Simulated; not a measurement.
# Si2Mo under changes of volume

One of the cells (13.416 Å³/atom); the others are scaled copies at fixed shape and fractional positions:

```
Mo Si
1.0
    -1.60000    1.60000    3.93050
     1.60000   -1.60000    3.93050
     1.60000    1.60000   -3.93050
Mo Si
1 2
Cartesian
  0.0000 0.0000 0.0000
  0.0000 0.0000 5.2433
  0.0000 0.0000 2.6177
```

| Item | Value |
| --- | --- |
| Program | unnamed code |
| Functional | r2SCAN |
| Potentials or basis | all-electron LAPW, scalar-relativistic |
| Cutoff | 205 eV (chosen from the basis error) |
| Basis error allowed | 0.002 eV/atom |
| k mesh | 12 × 12 × 12 |
| Occupations | fermi-dirac, width 0.05 eV |
| Spin | no spin polarisation |

| volume (Å³/atom) | energy over the lowest point (meV/atom) | pressure (GPa) | largest force (eV/Å) |
| --- | --- | --- | --- |
| 12.611 | ? | ? | ? |
| 12.879 | 10.86 | 8.3 | 0.282 |
| 13.148 | 1.38 | 3.2 | 0.320 |
| 13.416 | 0.00 | -1.4 | 0.356 |
| 13.684 | 5.90 | -5.5 | 0.390 |
| 13.953 | 18.29 | -9.2 | 0.422 |
| 14.221 | 36.52 | -12.5 | 0.453 |

Q: What does the run at 12.611 Å³/atom give?

A: Energy over the lowest point 29.37 meV/atom; pressure 14.0 GPa; largest force 0.242 eV/Å.

Worked out: A Birch-Murnaghan fit of order 3 (a polynomial in V^(-2/3)) to the other rows has its minimum at 13.33 Å³/atom with B0 = V·E''(V) = 223 GPa and B' = 4.4 at fixed shape and positions, which overstates the stiffness. It gives 29.32 meV/atom at 12.611 Å³/atom, against the run's 29.37, and -dE/dV = 13.9 GPa, against 14.0.

Energies are extrapolated to zero smearing.

Run times: 7 timed runs behind this (r2SCAN single point; inputs of 3 atoms) took 23 to 24 s of wall time each (median 24 s), on 2 threads of Arm Neoverse V2. Launch command: `dft run input.yaml --threads 2 --pin off --max-ram 8192MiB --backend cpu --events-out ev --progress --plain --runs-dir out`. The hosts were shared, and the program was a development build.
